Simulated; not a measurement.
# Mg3Sb2 under changes of volume

One of the cells (26.342 Å³/atom); the others are scaled copies at fixed shape and fractional positions:

```
CELL_PARAMETERS angstrom
4.58200 0.00000 0.00000
-2.29100 3.96813 0.00000
0.00000 0.00000 7.24400
ATOMIC_POSITIONS crystal
Sb 0.66667 0.33333 0.76500
Sb 0.33333 0.66667 0.23500
Mg 0.00000 0.00000 0.00000
Mg 0.66667 0.33333 0.37000
Mg 0.33333 0.66667 0.63000
```

```yaml
Program: an electronic-structure code
Functional: PBE
Potentials_or_basis: all-electron LAPW, scalar-relativistic
Cutoff: 198 eV (chosen from the basis error)
Basis_error_allowed: 0.001 eV/atom
k_mesh: 7 × 7 × 4
Occupations: fermi-dirac, width 0.05 eV
Spin: no spin polarisation
```

```csv
volume (Å³/atom),energy over the lowest point (meV/atom),pressure (GPa),gap on the mesh (eV),largest force (eV/Å)
24.762,?,?,?,?
25.288,13.97,3.0,0.41,0.626
25.815,5.99,1.9,0.38,0.550
26.342,1.44,0.9,0.36,0.479
26.869,0.00,0.0,0.33,0.412
27.396,1.36,-0.8,0.30,0.350
27.923,5.26,-1.5,0.28,0.292
```

**Question.** What does the run at 24.762 Å³/atom give?

**Answer.** Energy over the lowest point 25.76 meV/atom; pressure 4.2 GPa; gap on the mesh 0.41 eV; largest force 0.707 eV/Å.

Worked out: A Birch-Murnaghan fit of order 3 (a polynomial in V^(-2/3)) to the other rows has its minimum at 26.87 Å³/atom with B0 = V·E''(V) = 43 GPa and B' = 4.1 at fixed shape and positions, which overstates the stiffness. It gives 25.73 meV/atom at 24.762 Å³/atom, against the run's 25.76, and -dE/dV = 4.2 GPa, against 4.2. A straight line through the other rows of the gap, of slope -1.33 eV per unit of ln V, extrapolates to 0.44 eV, against the run's 0.41.

Energies are extrapolated to zero smearing.

Caveats: spin-orbit coupling is left out, which moves the levels of the heavy elements; an odd mesh through Γ misses points on the zone boundary, where band edges often lie.

Run times: 7 timed runs behind this (PBE single point; inputs of 5 atoms) needed 7.4 to 8.5 s of wall time each (median 7.8 s), on 4 threads of Intel Xeon Platinum 8259CL (Skylake/Cascade Lake). Launch command: `dft run input.yaml --threads 4 --pin off --max-ram 12288MiB --backend cpu --events-out ev --progress --plain --runs-dir out`. The hosts were shared with other jobs. The program was a development build.
